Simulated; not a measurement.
## CuPd (Skaergaardite): the effect of target pressure

The system is CuPd (Skaergaardite).

```
CELL_PARAMETERS angstrom
2.98800 0.00000 0.00000
0.00000 2.98800 0.00000
0.00000 0.00000 2.98800
ATOMIC_POSITIONS crystal
Pd 0.50000 0.50000 0.50000
Cu 0.00000 0.00000 0.00000
```

Alike in all runs:

| Property | Result |
| --- | --- |
| Program | unnamed code |
| Task | relaxation of cell and atoms |
| Functional | PBEsol |
| Potentials or basis | all-electron LAPW, scalar-relativistic |
| Basis error allowed | 0.001 eV/atom |
| k mesh | 9 × 9 × 9 |
| Occupations | fermi-dirac, width 0.05 eV |
| Spin | no spin polarisation |

Each run relaxes the cell or the atoms first.

```tsv
target pressure	target pressure	relaxed volume (Å³/atom)
0 GPa	-	12.99
2 GPa	2 GPa	12.86
5 GPa	5 GPa	12.67
10 GPa	10 GPa	12.39
20 GPa	20 GPa	?
30 GPa	30 GPa	11.53
```

**Question.** What does the run with target pressure 20 GPa give?

**Answer.** Relaxed volume 11.91 Å³/atom.

Worked out: In Murnaghan's law V^(-B') rises as a straight line in P. The other rows fit best with B' = 4.6, V0 = 12.99 Å³/atom and B0 = 189 GPa, which gives 11.92 Å³/atom at 20 GPa, against the run's 11.91.

Run times: 6 timed runs behind this (PBEsol cell relaxation; inputs of 2 atoms) needed 36 to 52 s of wall time each (median 44 s), on one thread of Arm Neoverse V1. Launch command: `dft run input.yaml --threads 1 --pin off --max-ram 3072MiB --backend cpu --events-out ev --progress --plain --runs-dir out`. The hosts were shared, and the program was a development build.
